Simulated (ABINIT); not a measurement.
Wanted: the native input for an ABINIT 10.8.3 (patched build) run.

| Property | Result |
| --- | --- |
| Task | band structure |
| Functional | PBEsol |
| Potentials or basis | JTH PAW PBE v2.0 |
| Cutoff | 599 eV |
| k mesh | 2 × 5 × 4 |
| Occupations | fermi-dirac, width 0.05 eV |
| Spin | no spin polarisation |
| Fine-grid cutoff | 1197.3 eV |

Crystal: SnS.

```
CELL_PARAMETERS angstrom
11.20000 0.00000 0.00000
0.00000 3.98700 0.00000
0.00000 0.00000 4.33400
ATOMIC_POSITIONS crystal
Sn 0.88060 0.75000 0.88020
Sn 0.61940 0.25000 0.38020
Sn 0.38060 0.75000 0.61980
Sn 0.11940 0.25000 0.11980
S 0.14920 0.75000 0.52070
S 0.35080 0.25000 0.02070
S 0.64920 0.75000 0.97930
S 0.85080 0.25000 0.47930
```

One way to write it, as run:

run.abi

```
# Datasets: ground state, then fixed potential
ndtset 2

# Pseudopotentials
pp_dirpath "./"
pseudos "Sn.GGA_PBE-JTH.xml, S.GGA_PBE-JTH.xml"

# Structure
acell 21.1649325958 7.5343380589 8.1900730241
rprim
     1.0000000000     0.0000000000     0.0000000000
     0.0000000000     1.0000000000     0.0000000000
     0.0000000000     0.0000000000     1.0000000000
ntypat 2
znucl 50 16
natom 8
typat 1 1 1 1 2 2 2 2
xcart
    18.6378396439     5.6507535442     7.2089022758
    13.1095592498     1.8835845147     3.1138657638
     8.0553733460     5.6507535442     5.0762072604
     2.5270929519     1.8835845147     0.9811707483
     3.1578079433     5.6507535442     4.2645710237
     7.4246583546     1.8835845147     0.1695345116
    13.7402742412     5.6507535442     8.0205385125
    18.0071246525     1.8835845147     3.9255020005
chkprim 0
chksymtnons 0
tolsym 1.0e-6

# Plane-wave basis
ecut 22.0
pawecutdg 44.0
pawxcdev 0

# Exchange and correlation
ixc -116133

# Bands and occupations
occopt 3
tsmear 0.05 eV

# SCF cycle
nstep 100

# Output
iomode 3
prtwf 0
prteig 0
prtebands 0
prtden1 1

# Dataset 1
kptopt1 1
ngkpt1 2 5 4
nshiftk1 1
shiftk1 0.0 0.0 0.0
nband1 48
tolvrs1 1.0e-9

# Dataset 2: bands along G-X-S-Y-G-Z-U-R-T-Z
iscf2 -2
getden2 1
nband2 54
nbdbuf2 4
tolwfr2 1.0e-11
kptopt2 -9
ndivsm2 5
prteig2 1
kptbounds2
     0.0000000000     0.0000000000     0.0000000000
     0.0000000000     0.5000000000     0.0000000000
     0.0000000000     0.5000000000     0.5000000000
     0.0000000000     0.0000000000     0.5000000000
     0.0000000000     0.0000000000     0.0000000000
     0.5000000000     0.0000000000     0.0000000000
     0.5000000000     0.5000000000     0.0000000000
     0.5000000000     0.5000000000     0.5000000000
     0.5000000000     0.0000000000     0.5000000000
     0.5000000000     0.0000000000     0.0000000000
```

Potentials or basis: JTH PAW PBE v2.0.

Launch:

```console
$ abinit run.abi > log 2>&1
```

It gave:

```
Pressure                                              : -0.8 GPa
Largest force                                         : 0.050 eV/Å
Band gap on the k mesh                                : 0.93 eV, indirect (least direct gap 1.39 eV)
Band gap along the path                               : 0.72 eV, indirect (least direct gap 0.85 eV)
Valence electrons inside the program's atomic spheres : Sn 11.82; S 3.53
```

Caveat: the PAW data sets were made with another functional, which shifts forces and pressure a little; spin-orbit coupling is left out, which moves the levels of the heavy elements; the mesh misses the band edges, which the band path finds closer together.

Run time: 26 min on 1 thread of Arm Neoverse V1, on a shared host, peak memory 0.78 GiB.
